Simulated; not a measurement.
PbI2: what changed settings do

The reference input for the program (plane-wave DFT with PAW):

```yaml
crystal:
  lattice:
    - [2.2785004839, 1.3154928677, 6.979]
    - [-2.2785004839, 1.3154928677, 6.979]
    - [0.0, -2.6309857354, 6.979]
  atoms:
    - { symbol: Pb, position: [0.0, 0.0, 0.0] }
    - { symbol: I, position: [0.245, 0.245, 0.245] }
    - { symbol: I, position: [0.755, 0.755, 0.755] }
basis:
  ecutwfc: 420
kpoints:
  mp_grid: { grid: [6, 6, 6] }
hamiltonian:
  xc: pbe
scf:
  occupations: { method: gaussian, width: 0.1 }
output:
  forces: true
  stress: true
  eigenvalues: true
```

Command:

```bash
dft run input.yaml --threads 1 --pin off --max-ram 1331MiB --backend cpu --events-out ev --progress --plain --runs-dir out
```

The run converges in 6 SCF iterations on 32 irreducible k-points: pressure 1.83 GPa, largest force 0.150 eV/Å, gap on the sampled k-points 2.21 eV.

The inputs are trials, many of them unsound on purpose. Their numbers show the effect of the settings and aren't properties of the material. Each trial's input is given as a difference from the reference's; energies are extrapolated to zero smearing where there is one, and pressure is positive in compression.

Problem. Trial 1 (origin moved):

```diff
 crystal:
   atoms:
-    - { symbol: Pb, position: [0.0, 0.0, 0.0] }
-    - { symbol: I, position: [0.245, 0.245, 0.245] }
-    - { symbol: I, position: [0.755, 0.755, 0.755] }
+    - { symbol: Pb, position: [0.168, 0.505, 0.289] }
+    - { symbol: I, position: [0.413, 0.75, 0.534] }
+    - { symbol: I, position: [0.923, 1.26, 1.044] }
```

What happens?

Solution. The run converges in 6 SCF iterations on 32 irreducible k-points: the reference's energy to 0.01 meV per atom, pressure 1.83 GPa, largest force 0.150 eV/Å, gap on the sampled k-points 2.21 eV.

Problem. Trial 2:

```diff
 basis:
-  ecutwfc: 420
+  ecutwfc: 40
+  xc_grid: 1
 scf:
-  occupations: { method: gaussian, width: 0.1 }
+  occupations: { method: fermi_dirac }
+  n_extra_bands: 3
+  max_iter: 92
```

What happens?

Solution. The run converges in 10 SCF iterations on 32 irreducible k-points: energy 937 eV per atom above the reference, pressure -1155 GPa (unreliable at so low a cutoff), largest force 10.440 eV/Å (unreliable too), no gap. It warns that the cutoff lies under the recommended one, 420 eV for these potentials; that the model core charge isn't resolved on the dense grid.

Problem. Trial 3:

```diff
 basis:
+  precision: f64
 kpoints:
-  mp_grid: { grid: [6, 6, 6] }
+  mp_grid: { grid: [3, 3, 3] }
 hamiltonian:
-  xc: pbe
+  xc: pw92
 scf:
-  occupations: { method: gaussian, width: 0.1 }
+  occupations: { method: tetrahedron_uncorrected }
+  mixing: { algorithm: msr1, beta: 0.094, preconditioner: local_kerker }
+  initial_density: { chi_scale: 0, normalization: atom }
+  max_iter: 54
 output:
+  populations: true
```

What happens?

Solution. The run converges in 8 SCF iterations on 6 irreducible k-points: pressure -1.10 GPa, largest force 0.117 eV/Å, gap on the sampled k-points 2.23 eV. It warns that the printed bands weren't solved further after the SCF.

Problem. Trial 4:

```diff
 basis:
-  ecutwfc: 420
+  ecutwfc: 210
 scf:
+  max_iter: 30
+  convergence: { dr2_threshold: "1e-6 eV" }
```

How does this run end?

Solution. The run converges in 6 SCF iterations on 32 irreducible k-points: energy 5.06 eV per atom above the reference, pressure 1.91 GPa (unreliable at so low a cutoff), largest force 0.228 eV/Å (unreliable too), gap on the sampled k-points 2.30 eV. It warns that the cutoff lies under the recommended one, 420 eV for these potentials; that the SCF threshold is loose for the forces; that the SCF threshold is loose for the stress.

Problem. Trial 5:

```diff
 basis:
-  ecutwfc: 420
+  ecutwfc: 60
+  ecutrho_ratio: 2
 kpoints:
-  mp_grid: { grid: [6, 6, 6] }
+  mp_grid: { grid: [3, 3, 3] }
 scf:
+  mixing: { algorithm: broyden, preconditioner: ldos }
+  initial_density: { chi_scale: 0, normalization: atom }
+  eigensolver: { kind: davidson, full_accuracy: true }
+  max_iter: 80
+  convergence: { dr2_threshold: "1e-7 eV" }
+magnetization:
+  spin_polarized: true
+  initial_magnetization: 2.0
+  spin_locking: { lock_magnetization: hard }
```

How does this run end?

Solution. The run converges in 18 SCF iterations on 6 irreducible k-points: energy 757 eV per atom above the reference, pressure -94.81 GPa (unreliable at so low a cutoff), largest force 5.168 eV/Å (unreliable too), no gap, cell moment 2.00 μB. It warns that the cutoff lies under the recommended one, 420 eV for these potentials; that the state wasn't tested for a lower one; that the SCF threshold is loose for the stress.

Problem. Trial 6:

```diff
 basis:
-  ecutwfc: 420
+  ecutwfc: 400
```

What happens?

Solution. The run converges in 6 SCF iterations on 32 irreducible k-points: energy 0.28 meV per atom above the reference, pressure 1.83 GPa, largest force 0.150 eV/Å, gap on the sampled k-points 2.21 eV. It warns that the cutoff lies under the recommended one, 420 eV for these potentials.

Problem. Trial 7:

```diff
 basis:
+  precision: f64
 kpoints:
-  mp_grid: { grid: [6, 6, 6] }
+  mp_grid: { kspacing: 0.86 }
 hamiltonian:
-  xc: pbe
+  xc: pbesol
 scf:
+  mixing: { beta: 0.3, preconditioner: kerker }
+  initial_density: { chi_scale: 0, normalization: atom }
+  eigensolver: { kind: davidson, full_accuracy: true }
+  max_iter: 62
```

What happens?

Solution. The run converges in 10 SCF iterations on 4 irreducible k-points: pressure 0.78 GPa, largest force 0.286 eV/Å, gap on the sampled k-points 2.06 eV.

Problem. Trial 8:

```diff
 kpoints:
-  mp_grid: { grid: [6, 6, 6] }
+  mp_grid: { kspacing: 0.86 }
 scf:
+  mixing: { ndim: -1 }
+  initial_density: { chi_scale: 0, normalization: atom }
+  max_iter: 52
```

What happens?

Solution. The program refuses the input:

```text
Error: YAML parse error: error: line 18 column 19: invalid u64
```

Next try, with these keys changed back:

```diff
 scf:
-  mixing: { ndim: -1 }
-  initial_density: { chi_scale: 0, normalization: atom }
```

The run converges in 7 SCF iterations on 4 irreducible k-points: energy 85.3 meV per atom above the reference, pressure 2.53 GPa, largest force 0.112 eV/Å, gap on the sampled k-points 2.16 eV.

Run times: 9 of the runs behind this (inputs of 3 atoms) took 2.8 to 15 s of wall time each (median 7.8 s), on one thread (processor not recorded). For example: PBEsol single point, 7.8 s; PBE single point (7 runs), 2.8 to 15 s each. Each time covers all that its run computed. The program was a development build.
